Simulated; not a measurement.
**BN (F-43m): a single-point run**

Aim: a sound single-point run of BN (F-43m). The structure is shown as the input types it.

Program: an electronic-structure code. Level of theory: DFT r2SCAN, scalar-relativistic, plane waves, PAW. These are calculated values, not measurements.

2 further runs of the same task are left out: 2 set aside as unsound or not needed.

## Step 1: The system as given

The structure is cubic, space group F-43m (No. 216). Conventional cell: a = 3.610 Å, b = 3.610 Å, c = 3.610 Å, α = 90.00°, β = 90.00°, γ = 90.00°. B (site symmetry -43m) is surrounded by 4 N at 1.56 Å. Around N (site symmetry -43m) lie 4 B at 1.56 Å.

Structure file:

```cif
data_structure
_symmetry_space_group_name_H-M 'F-43m'
_symmetry_Int_Tables_number 216
_cell_length_a 3.6096
_cell_length_b 3.6096
_cell_length_c 3.6096
_cell_angle_alpha 90.000
_cell_angle_beta 90.000
_cell_angle_gamma 90.000
_cell_volume 47.03
loop_
_atom_site_label
_atom_site_type_symbol
_atom_site_symmetry_multiplicity
_atom_site_Wyckoff_symbol
_atom_site_fract_x
_atom_site_fract_y
_atom_site_fract_z
_atom_site_occupancy
B1 B 4 a 0.00000 0.00000 0.00000 1
N1 N 4 c 0.25000 0.25000 0.25000 1
```

## Step 2: Running it

The input, input.yaml:

```yaml
crystal:
  lattice:
    - [0.0, 1.8048042025, 1.8048042025]
    - [1.8048042025, 0.0, 1.8048042025]
    - [1.8048042025, 1.8048042025, 0.0]
  atoms:
    - { symbol: B, position: [0.0, 0.0, 0.0] }
    - { symbol: "N", position: [0.75, 0.75, 0.75] }
basis:
  ecutwfc: "120 eV"
  ecutrho_ratio: 4
kpoints:
  mp_grid: { grid: [12, 12, 12] }
hamiltonian:
  xc: r2scan
scf:
  occupations: { method: gaussian, width: 0.05 }
  max_iter: 80
output:
  forces: true
  stress: true
```

The run is started by

```console
> dft run input.yaml --threads 4 --pin off --max-ram 7168MiB --backend cpu --events-out ev --progress --plain --runs-dir out
```

Q: Will this input give a usable result? If not, why, and what should change?

This run ends as converged, with warnings (cutoff below recommended). It gives a pressure of 16 GPa, which is large; a structure far from rest gives such values too, whatever the setting.

The suspect setting: basis.ecutwfc is 120 eV. With so few plane waves the basis is incomplete by a wide margin. The potentials' recommended cutoff is 500 eV.

To check: set basis.ecutwfc to 500.

Of two timed runs behind this (inputs of 2 atoms), the shorter took 0.42 s of wall time and the longer 0.68 s, on 4 threads of Arm Neoverse V1. Among them: r2SCAN single point, 0.68 s. The hosts were shared, so the times are rough. The program was a development build.
